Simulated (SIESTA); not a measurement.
TaAu, 6 atoms in the cell. The cell holds a slab with vacuum, 6 atoms: a = 2.914 Å, b = 2.914 Å, c = 25.247 Å, α = 90.00°, β = 90.00°, γ = 90.00°. 

```yaml
Program: SIESTA 5.4.2
Task: single point
Functional: PBE
Dispersion: D4
Potentials_or_basis: PseudoDojo 0.4 standard (PBE files)
Basis: DZP (energy shift 0.003 Ry; two zetas on semicore shells)
Grid_cutoff: 800 Ry
Energy_shift: 0.003 Ry
k_mesh: 9 × 9 × 1
Occupations: fermi-dirac, width 0.05 eV
Spin: no spin polarisation
dipole_correction: yes
Dispersion_by: outside library
```

Potentials or basis: PseudoDojo 0.4 standard (PBE files), DZP (energy shift 0.003 Ry; two zetas on semicore shells).

Command:

```console
$ python run.py
```

Hardware: 1 thread of Arm Neoverse V2 (shared host).

Question: How long does it take, and how much memory?

Answer: It took 2.9 min on 1 thread of Arm Neoverse V2, on a shared host, peak memory 0.6 GiB. Counts: scf iterations 20, k points 41, bands 138.
